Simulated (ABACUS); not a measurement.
# SrGaSnH (P3m1) in ABACUS: equation of state

Aim: energy against volume of SrGaSnH in PBE, for its equilibrium volume and stiffness.

Everything below comes from runs of ABACUS 3.10.1. Logs are shortened: lines on timing, memory, paths and dates and some standing lists are left out, and cuts for length are marked.

## (1) The crystal as given

The structure is trigonal, space group P3m1 (No. 156). The conventional cell has a = 4.483 Å, b = 4.483 Å, c = 5.191 Å, α = 90.00°, β = 90.00°, γ = 120.00°. Sn (site symmetry 3m) has 3 Ga at 2.70 Å as nearest neighbours. Sr (site symmetry 3m) is surrounded by 3 H at 2.61 Å. Ga (site symmetry 3m) has 1 H at 1.74 Å as nearest neighbours. Around H (site symmetry 3m) lie 1 Ga at 1.74 Å.

## (2) Equation of state, PBE, 21.23 Å³/atom (volume scaled by 0.94)

Contents of INPUT:

```
INPUT_PARAMETERS
suffix              SrGaSnH
calculation         scf
basis_type          pw
pseudo_dir          ./
symmetry            1
dft_functional      pbe
ecutwfc             81
pseudo_rcut         10
nspin               1
nbands              23
ks_solver           dav
smearing_method     fd
smearing_sigma      0.00367493
scf_thr             1e-08
scf_nmax            100
mixing_type         broyden
mixing_beta         0.7
cal_force           1
cal_stress          1
kpar                4
```

Contents of STRU:

```
ATOMIC_SPECIES
Sn 118.7100 Sn.upf
Sr 87.6200 Sr.upf
Ga 69.7230 Ga.upf
H 1.0080 H.upf

LATTICE_CONSTANT
1.8897261246

LATTICE_VECTORS
4.3913865668 0.0000000000 0.0000000000
-2.1956932834 3.8030523246 0.0000000000
0.0000000000 0.0000000000 5.0852274076

ATOMIC_POSITIONS
Direct

Sn
0.0
1
0.3333333333 0.6666666667 0.4521000000 1 1 1

Sr
0.0
1
0.0000000000 0.0000000000 0.0000000000 1 1 1

Ga
0.0
1
0.6666666667 0.3333333333 0.6006000000 1 1 1

H
0.0
1
0.6666666667 0.3333333333 0.9366000000 1 1 1
```

Contents of KPT:

```
K_POINTS
0
Gamma
7 7 5 0 0 0
```

Potentials or basis: PseudoDojo NC SR 0.4.1 PBE standard, plane waves.

Started as:

```sh
OMP_NUM_THREADS=1 mpirun -np 4 abacus > log
```

running log:

```text
ABACUS v3.10.1

               Atomic-orbital Based Ab-initio Computation at UStc

 ------------------------------------------------------------------------------------

 READING GENERAL INFORMATION
                           global_out_dir = OUT.SrGaSnH/
                           global_in_card = INPUT
                               pseudo_dir = ./
                              orbital_dir =
                                    DSIZE = 4
                                    GSIZE = 1

 READING UNITCELL INFORMATION
                                    ntype = 4
                  lattice constant (Bohr) = 1.88973
              lattice constant (Angstrom) = 1

 READING ATOM TYPE 1
                               atom label = Sn
                      L=0, number of zeta = 1
                      L=1, number of zeta = 1
                      L=2, number of zeta = 1
             number of atom for this type = 1

 READING ATOM TYPE 2
                               atom label = Sr
                      L=0, number of zeta = 1
                      L=1, number of zeta = 1
                      L=2, number of zeta = 1
             number of atom for this type = 1

 READING ATOM TYPE 3
                               atom label = Ga
                      L=0, number of zeta = 1
                      L=1, number of zeta = 1
                      L=2, number of zeta = 1
             number of atom for this type = 1

 READING ATOM TYPE 4
                               atom label = H
                      L=0, number of zeta = 1
                      L=1, number of zeta = 1
                      L=2, number of zeta = 1
             number of atom for this type = 1

                        TOTAL ATOM NUMBER = 4
DIRECT COORDINATES
    atom                   x                   y                   z     mag                  vx                  vy                  vz
taud_Sn1            0.3333333333        0.6666666667        0.4521000000  0.0000        0.0000000000        0.0000000000        0.0000000000
taud_Sr1            0.0000000000        0.0000000000        0.0000000000  0.0000        0.0000000000        0.0000000000        0.0000000000
taud_Ga1            0.6666666667        0.3333333333        0.6006000000  0.0000        0.0000000000        0.0000000000        0.0000000000
taud_H1            0.6666666667        0.3333333333        0.9366000000  0.0000        0.0000000000        0.0000000000        0.0000000000

                          Volume (Bohr^3) = 573.114
                             Volume (A^3) = 84.9266

 Lattice vectors: (Cartesian coordinate: in unit of a_0)
             +4.39139                  +0                  +0
             -2.19569            +3.80305                  +0
                   +0                  +0            +5.08523
 Reciprocal vectors: (Cartesian coordinate: in unit of 2 pi/a_0)
            +0.227719           +0.131473                  -0
                   -0           +0.262947                  -0
                   +0                  -0           +0.196648
 The esolver type has been set to : ksdft_pw

                PAO radial cut off (Bohr) = 10

 Read in pseudopotential file is Sn.upf
                     pseudopotential type = NC
          exchange-correlation functional = PBE
                 nonlocal core correction = 1
                        valence electrons = 14
                                     lmax = 2
                           number of zeta = 3
                     number of projectors = 6
                           L of projector = 0
                           L of projector = 0
                           L of projector = 1
                           L of projector = 1
                           L of projector = 2
                           L of projector = 2
                PAO radial cut off (Bohr) = 10

 Read in pseudopotential file is Sr.upf
                     pseudopotential type = NC
          exchange-correlation functional = PBE
                 nonlocal core correction = 1
                        valence electrons = 10
                                     lmax = 2
                           number of zeta = 3
                     number of projectors = 6
                           L of projector = 0
                           L of projector = 0
                           L of projector = 1
                           L of projector = 1
                           L of projector = 2
                           L of projector = 2
                PAO radial cut off (Bohr) = 10

 Read in pseudopotential file is Ga.upf
                     pseudopotential type = NC
          exchange-correlation functional = PBE
                 nonlocal core correction = 1
                        valence electrons = 13
                                     lmax = 2
                           number of zeta = 3
                     number of projectors = 6
                           L of projector = 0
                           L of projector = 0
                           L of projector = 1
                           L of projector = 1
                           L of projector = 2
                           L of projector = 2
                PAO radial cut off (Bohr) = 10

 Read in pseudopotential file is H.upf
                     pseudopotential type = NC
          exchange-correlation functional = PBE
[... 118 lines left out ...]
                     BRAVAIS LATTICE NAME = 04. Hexagonal cell
                                    ibrav = 4
                       right hand lattice = 1
                        ROTATION MATRICES = 24
                               nkstot_ibz = 32
K-POINTS REDUCTION ACCORDING TO SYMMETRY
     IBZ    DIRECT_X    DIRECT_Y    DIRECT_Z  WEIGHT  ibz2bz
       1  0.00000000  0.00000000  0.00000000  0.0041       0
       2 -0.14285714  0.14285714  0.00000000  0.0245       1
       3 -0.28571429  0.28571429  0.00000000  0.0245       2
       4 -0.42857143  0.42857143  0.00000000  0.0245       3
       5 -0.14285714  0.28571429  0.00000000  0.0245       8
       6 -0.28571429  0.42857143  0.00000000  0.0490       9
[... 22 lines left out ...]
      29 -0.28571429  0.42857143  0.40000000  0.0490     107
      30  0.42857143  0.42857143  0.40000000  0.0490     108
[... 2 further k points ...]

                               nkstot now = 32
[... K-POINTS DIRECT COORDINATES: 32 rows ...]

           k-point number in this process = 8
       minimum distributed K point number = 8
[... stars of the k points ...]

[... K-POINTS CARTESIAN COORDINATES: 8 rows ...]

[... K-POINTS DIRECT COORDINATES: 8 rows ...]

 SETUP PLANE WAVES FOR WAVE FUNCTIONS
     energy cutoff for wavefunc (unit:Ry) = 81
              fft grid for wave functions = [ 48, 48, 60 ]
                    number of plane waves = 8711
                         number of sticks = 439

 PARALLEL PW FOR WAVE FUNCTIONS
     PROC   COLUMNS(POT)             PW
        1            439           8711
 --------------- sum -------------------
        1            439           8711

 SETUP NONLOCAL PSEUDOPOTENTIALS IN PLANE WAVE BASIS
 Sn non-local projectors:
 projector 1 L=0
 projector 2 L=0
 projector 3 L=1
 projector 4 L=1
 projector 5 L=2
 projector 6 L=2
 Sr non-local projectors:
 projector 1 L=0
 projector 2 L=0
 projector 3 L=1
 projector 4 L=1
 projector 5 L=2
 projector 6 L=2
 Ga non-local projectors:
 projector 1 L=0
 projector 2 L=0
 projector 3 L=1
 projector 4 L=1
 projector 5 L=2
 projector 6 L=2
 H non-local projectors:
 projector 1 L=0
 projector 2 L=0
 projector 3 L=1
      TOTAL NUMBER OF NONLOCAL PROJECTORS = 59

 Init Non-Local PseudoPotential table :
 Init Non-Local-Pseudopotential done.

                                     npwx = 7080

 Make real space PAO into reciprocal space.
       max mesh points in Pseudopotential = 1001
     dq(describe PAO in reciprocal space) = 0.01
                                    max q = 1084

 number of pseudo atomic orbitals for Sn is 3
WARNING: norm of atomic wavefunction # 2 of atomic type Sn is 0.999999, renormalized
WARNING: norm of atomic wavefunction # 3 of atomic type Sn is 0.999616, renormalized

 number of pseudo atomic orbitals for Sr is 3
WARNING: norm of atomic wavefunction # 3 of atomic type Sr is 0.997913, renormalized
[... 5 lines left out ...]
 number of pseudo atomic orbitals for H is 1
WARNING: norm of atomic wavefunction # 1 of atomic type H is 0.999995, renormalized

 -------------------------------------------
 SELF-CONSISTENT
 -------------------------------------------
                                 init_chg = atomic

 PW ALGORITHM --------------- ION=   1  ELEC=   1--------------------------------

 Notice: Threshold on eigenvalues was too large.
 hsover_error=0.38 > DRHO=0.0949938
 Origin diag ethr = 0.01
 New diag ethr = 0.000249984

 Density error is 0.0949271439689
                          Error Threshold = 0.000249983678714
----------------------------------------------------------
     Energy           Rydberg                 eV
----------------------------------------------------------
 E_KohnSham     -380.3098103722      -5174.3804263609
 E_Harris       -381.4664586801      -5190.1174339315
 E_Fermi        0.7090726455         9.6474282748
----------------------------------------------------------
[... 75 lines left out ...]
 Density error is 8.54366169106e-10
                          Error Threshold = 3.49011339749e-11
----------------------------------------------------------
     Energy           Rydberg                 eV
----------------------------------------------------------
 E_KohnSham     -380.3237214166      -5174.5696958308
 E_KS(sigma->0) -380.3237178500      -5174.5696473048
 E_Harris       -380.3236763196      -5174.5690822542
 E_band         -16.2639992802       -221.2830624783
 E_one_elec     -157.7158567980      -2145.8343174051
 E_Hartree      103.5069371881       1408.2841282857
 E_xc           -103.5317726477      -1408.6220320498
 E_Ewald        -222.5830220257      -3028.3973776096
 E_entropy(-TS) -0.0000071332        -0.0000970519
 E_descf        0.0000000000         0.0000000000
 E_exx          0.0000000000         0.0000000000
 E_Fermi        0.7151264114         9.7297939857
----------------------------------------------------------

 charge density convergence is achieved
 final etot is -5174.5696958 eV
 EFERMI = 9.7297939857 eV

 STATE ENERGY(eV) AND OCCUPATIONS    NSPIN == 1
 1/8 kpoint (Cartesian) = 0.0000 0.0000 0.0000 (7053 pws)
       1       -26.2217     0.00816327
       2       -11.6302     0.00816327
       3       -11.6302     0.00816327
       4       -11.5435     0.00816327
       5       -11.5435     0.00816327
       6       -11.5302     0.00816327
[... 140 lines left out ...]
      22        12.1147    1.88829e-22
      23        13.1151    3.85822e-31

[... levels at 2 further k points ...]

------------------------------------------------------------------------------------------
 TOTAL-FORCE (eV/Angstrom)
------------------------------------------------------------------------------------------
                       Sn1         0.0000000000         0.0000000000        -0.0884020847
                       Sr1         0.0000000000         0.0000000000         0.0156581980
                       Ga1         0.0000000000         0.0000000000        -0.1059163889
                        H1         0.0000000000         0.0000000000         0.1786602756
------------------------------------------------------------------------------------------

----------------------------------------------------------------
 TOTAL-STRESS (KBAR)
----------------------------------------------------------------
        35.9466014753         0.0000000000         0.0000000000
         0.0000000000        35.9466014769        -0.0000000000
         0.0000000000         0.0000000000        23.0919803141
----------------------------------------------------------------
 TOTAL-PRESSURE: 31.661728 KBAR

 --------------------------------------------
 !FINAL_ETOT_IS -5174.5696958308008107 eV
 --------------------------------------------
```

Wall time 27 s (4 MPI ranks of Intel Xeon Platinum 8259CL at 2.50GHz (Skylake/Cascade Lake), shared host); peak memory 0.64 GiB.

Results:

| Property | Result |
| --- | --- |
| Free energy | -5174.5697 eV |
| Pressure | 3.2 GPa |
| Largest force | 0.179 eV/Å |
| Band gap on the k mesh | 0.59 eV, indirect (least direct gap 0.99 eV) |

Caveat: spin-orbit coupling is left out, which moves the levels of the heavy elements; an odd mesh through Γ misses points on the zone boundary, where band edges often lie.

[end of part 1 of 2]
